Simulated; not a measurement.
How much do the gradients of Sr₂B₅H₃O₁₁ depend on the method?

Cell: a structure deposited in the COD, ions relaxed with PBE at fixed cell.

Space group C2 (No. 5); a = 10.2342, b = 8.0240, c = 6.3898 Å, β = 127.88°.

```csv
site,Wyckoff,site symmetry,x,y,z
Sr,4c,1,0.2032,0.0307,0.9138
B3,4c,1,0.4267,0.7479,0.7452
B5,2b,2,0.5000,0.9165,0.5000
B6,4c,1,0.2666,0.0000,0.5075
H8,2a,2,0.5000,0.2573,0.0000
H9,4c,1,0.4834,0.2227,0.7127
O11,4c,1,0.1443,0.1066,0.4528
O13,4c,1,0.2975,0.8702,0.6732
O15,2a,2,0.5000,0.6692,0.0000
O16,4c,1,0.5680,0.2560,0.8963
O18,4c,1,0.5541,0.8239,0.7378
O20,4c,1,0.3563,0.0267,0.4164
```

One atom of each set is listed; the run and its k-mesh use a cell of 21 atoms with edges of 6.50, 6.50, 6.39 Å.

First run. Level of theory: DFT, PBE, plane waves and PAW, scalar-relativistic, 420 eV cutoff, Γ-centred 4×4×4 k-points, Fermi–Dirac smearing 0.02 eV.

| site | V_zz (10²¹ V/m²) | η |
| --- | --- | --- |
| Sr | -3.95 | 0.32 |
| B3 | -0.38 | 0.99 |
| B5 | -0.57 | 0.32 |
| B6 | 2.37 | 0.11 |
| H8 | -0.28 | 0.93 |
| H9 | 4.07 | 0.05 |
| O11 | 7.98 | 0.08 |
| O13 | 7.63 | 0.24 |
| O15 | 9.67 | 0.38 |
| O16 | 11.75 | 0.55 |
| O18 | 8.62 | 0.76 |
| O20 | 8.11 | 0.12 |

Second run. The same atoms and settings, except that the functional is r2SCAN and the cutoff is 500 eV.

Q: Given the first result, estimate the second.

A: 

| site | V_zz | η | change of V_zz |
| --- | --- | --- | --- |
| Sr | -3.99 | 0.36 | -0.04 |
| B3 | -0.39 | 1.00 | -0.01 |
| B5 | -0.60 | 0.29 | -0.03 |
| B6 | 2.52 | 0.10 | +0.15 |
| H8 | -0.22 | 0.27 | +0.06 |
| H9 | 3.99 | 0.05 | -0.08 |
| O11 | 7.96 | 0.07 | -0.02 |
| O13 | 7.63 | 0.23 | 0.00 |
| O15 | 9.65 | 0.40 | -0.02 |
| O16 | 12.21 | 0.54 | +0.46 |
| O18 | 8.64 | 0.77 | +0.02 |
| O20 | 8.17 | 0.10 | +0.06 |

The largest change of V_zz is on O16, from 11.75 to 12.21. In per cent, |V_zz| changes by +1 on Sr, +5 to +6 on B, -2 on H, 0 to +4 on O (all sites that start above 0.5). Where |V_zz| stays above 0.1, η moves most on H8, from 0.93 to 0.27.

Without spin–orbit coupling (the program notes it for Sr) the gradients can shift by some per cent, and by up to a factor of two, as the program warns. The entry's hydrogen positions were far off; the other atoms hardly move on relaxation.
For the second run: The largest force is 0.4 eV/Å, so the atoms aren't at the calculated equilibrium and relaxing them would move these values.

Of two timed runs behind this (inputs of 21 atoms), the shorter took 2 min of wall time and the longer 6.3 min, on one thread of AMD EPYC 7R43 (Zen 3). Launch command: `dft run input.yaml --threads 1 --pin off --max-ram 3072MiB --backend cpu --events-out ev --progress --plain --runs-dir out`. The hosts were shared, and the program was a development build.
